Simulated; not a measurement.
# CaWO4 (I4_1/a): an equation of state far from equilibrium

The task here is to estimate one member of a computed series from the others.

Computed with an electronic-structure code (DFT PBE, scalar-relativistic, plane waves, PAW, unless a step's input says otherwise).

## The structure to begin with

Symmetry: I4_1/a, No. 88, tetragonal system. Conventional cell: a = 5.305 Å, b = 5.305 Å, c = 11.524 Å, α = 90.00°, β = 90.00°, γ = 90.00°. Ca (site symmetry -4) has 8 O at 2.47 to 2.51 Å as nearest neighbours. Around W (site symmetry -4) lie 4 O at 1.80 Å. O (site symmetry 1) has 1 W at 1.80 Å and 2 Ca at 2.47 to 2.51 Å as nearest neighbours.

Coordinates:

```xyz
12
Lattice="-2.6523 2.6523 5.7618 2.6523 -2.6523 5.7618 2.6523 2.6523 -5.7618" Properties=species:S:1:pos:R:3 pbc="T T T"
Ca    0.0000    2.6523    2.8809
Ca    0.0000    0.0000    0.0000
W     2.6523    0.0000    2.8809
W     0.0000    0.0000    5.7618
O     3.4431   -1.2862    3.8624
O     1.2862    0.7907    6.7433
O     1.8616    1.2862    3.8624
O     1.3661    1.8616    0.9815
O    -0.7907    1.2862    4.7803
O     1.3661   -0.7907    1.8994
O     3.4431    1.3661   -0.9815
O     3.9385    0.7907    1.8994
```

This cell comes from an earlier session at PBE: 13.511 Å³/atom at 0.00 GPa, on a 8×8×8 mesh.

The first run:

Input file input.yaml:

```yaml
crystal:
  lattice:
    - [-2.6164808511, 2.6164808511, 5.6839322288]
    - [2.6164808511, -2.6164808511, 5.6839322288]
    - [2.6164808511, 2.6164808511, -5.6839322288]
  atoms:
    - { symbol: Ca, position: [0.75, 0.25, 0.5] }
    - { symbol: Ca, position: [0.0, 0.0, 0.0] }
    - { symbol: W, position: [0.25, 0.75, 0.5] }
    - { symbol: W, position: [0.5, 0.5, 0.0] }
    - { symbol: O, position: [0.0927137425, 0.9842421311, 0.4066021072] }
    - { symbol: O, position: [0.7342421311, 0.8276400239, 0.3915283886] }
    - { symbol: O, position: [0.5776400239, 0.6861116353, 0.5933978928] }
    - { symbol: O, position: [0.4361116353, 0.3427137425, 0.6084716114] }
    - { symbol: O, position: [0.6572862575, 0.2657578689, 0.0933978928] }
    - { symbol: O, position: [0.0157578689, 0.4223599761, 0.1084716114] }
    - { symbol: O, position: [0.1723599761, 0.5638883647, 0.9066021072] }
    - { symbol: O, position: [0.3138883647, 0.9072862575, 0.8915283886] }
basis:
  ecutwfc: 420
  ecutrho_ratio: 4
kpoints:
  mp_grid: { grid: [8, 8, 8] }
hamiltonian:
  xc: pbe
scf:
  occupations: { method: gaussian, width: 0.05 }
output:
  forces: true
  stress: true
  eigenvalues: true
relax:
  f_tol: 0.01
  max_steps: 40
  cell: { stress_tol: 0.1, fix: [volume] }
```

Launch:

```sh
$ dft run input.yaml --threads 4 --pin off --max-ram 10240MiB --backend cpu --events-out ev --progress --plain --runs-dir out
```

Steps of the session up to this table: Volume × 0.96; Volume × 1.04; Volume × 0.92; Volume × 0.88; Volume × 0.84; Volume × 0.8.

One of the session's tables, all rows but one given; the rest of the session is left out.

```
volume (Å³/atom)  energy above the lowest (meV/atom)  pressure (GPa)  gap on the mesh (eV)
          10.809                               185.1            27.0                  3.96
          11.349                               108.3            18.9                  4.02
          11.890                                   ?               ?                     ?
          12.430                                22.8             7.3                  4.08
          12.971                                 5.3             3.3                  4.10
          13.511                                 0.0             0.0                  4.12
          14.052                                 4.5            -2.6                  4.15
```

**Question.** Estimate the row for volume (Å³/atom) = 11.890.

Worked estimate for «energy above the lowest (meV/atom)». A straight line through the neighbours (11.349, 108.3) and (12.430, 22.8) gives 108.3 + (22.8 − 108.3) × (11.890 − 11.349) / (12.430 − 11.349) = 65.5; a parabola fitted to 4 rows on both sides gives 55.6.

The run gave: energy above the lowest (meV/atom): 55.9; pressure (GPa): 12.5; gap on the mesh (eV): 4.06. In «energy above the lowest (meV/atom)» the line misses by +9.6 and the parabola by -0.3.

Limits of these values: Other structures may be lower in enthalpy at these pressures. Spin–orbit coupling is left out, though the cell holds W; in elements this heavy it can shift levels and gaps by tenths of an eV.

Wall time of the runs with 12 atoms in the input, where recorded: PBE fixed-volume relaxation (6 runs), 44 to 64 s each; PBE cell relaxation, 2 min. They ran on 4 threads of Arm Neoverse V1. This isn't a like-for-like benchmark. The hosts were shared, so the times are rough. The program was a development build.
